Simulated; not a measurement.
Relaxation of HfS3

These are results of DFT PBE, scalar-relativistic, plane waves, PAW, not measurements. Settings: 420 eV cutoff, 6×8×4 k-mesh, Gaussian smearing of 0.02 eV, no spin polarisation.

What was changed: relaxed at 12 GPa.

Spin–orbit coupling is left out, which can shift energies with elements as heavy as these.

Other phases may be more stable at this pressure.

Command:

```bash
dft run input.yaml --threads 2 --pin off --max-ram 5120MiB --backend cpu --events-out ev --progress --plain --runs-dir out
```

Input:

```yaml
crystal:
  lattice:
    - [4.8964847764, 0.0, 0.0260203298]
    - [0.0, 3.475685866, 0.0]
    - [-1.100285497, 0.0, 8.4884586445]
  atoms:
    - { symbol: Hf, position: [0.2837919534, 0.75, 0.658142322] }
    - { symbol: Hf, position: [0.7162080466, 0.25, 0.341857678] }
    - { symbol: S, position: [0.8815529487, 0.75, 0.1617577746] }
    - { symbol: S, position: [0.1184470513, 0.25, 0.8382422254] }
    - { symbol: S, position: [0.2376883105, 0.25, 0.4445454148] }
    - { symbol: S, position: [0.7623116895, 0.75, 0.5554545852] }
    - { symbol: S, position: [0.5337417238, 0.25, 0.8328209168] }
    - { symbol: S, position: [0.4662582762, 0.75, 0.1671790832] }
basis:
  ecutwfc: 420
kpoints:
  mp_grid: { grid: [6, 8, 4] }
hamiltonian:
  xc: pbe
scf:
  occupations: { method: gaussian, width: 0.02 }
output:
  forces: true
  stress: true
  eigenvalues: true
  write_density: true
  write_potential: true
  elf: true
  volumetric_format: npy
relax:
  adjacent_minimum: "off"
  f_tol: 0.008
  max_steps: 50
  cell: { stress_tol: 0.08, p_target: 12.0 }
```

F is the free energy. Steps run on the plane waves of an earlier cell, but the last one, and at times one on the way, on a freshly chosen basis, so a repeated geometry can differ a little in energy. The relaxation lowers the enthalpy F + PV at the target pressure, so F itself can rise.

Steps:

```tsv
step	F − F(1) (eV)	largest force component (eV/Å)	V (Å³/atom)	P (GPa)
1	0.0000	1.096	18.070	14.79
2	0.3117	0.757	17.391	12.34
3	-0.0146	0.345	17.778	12.14
4	0.0317	0.160	17.695	12.37
5	0.0213	0.132	17.703	12.10
6	0.0275	0.018	17.683	11.92
7	0.0396	0.005	17.661	12.00
8	0.0401	0.005	17.661	12.00
```

Relaxed structure:

```
CELL_PARAMETERS angstrom
4.86786 0.00000 0.02538
0.00000 3.49381 0.00000
-1.09397 0.00000 8.30197
ATOMIC_POSITIONS crystal
Hf 0.28481 0.75000 0.66508
Hf 0.71519 0.25000 0.33492
S 0.87819 0.75000 0.14440
S 0.12181 0.25000 0.85560
S 0.23688 0.25000 0.44123
S 0.76312 0.75000 0.55877
S 0.54945 0.25000 0.84112
S 0.45055 0.75000 0.15888
```

It takes space group P2_1/m (No. 11, monoclinic). Conventional cell: a = 4.868 Å, b = 3.494 Å, c = 8.374 Å, α = 90.00°, β = 97.21°, γ = 90.00°. Hf (site symmetry m) is surrounded by 8 S at 2.53 to 2.60 Å. S (site symmetry m) has 1 S at 2.10 Å as nearest neighbours. S (site symmetry m) is surrounded by 4 Hf at 2.55 to 2.60 Å. S (site symmetry m) is surrounded by 1 S at 2.10 Å.

The run converged. Time: 2.8 min on 2 threads of Arm Neoverse V1 (shared host), peak memory 0.69 GiB.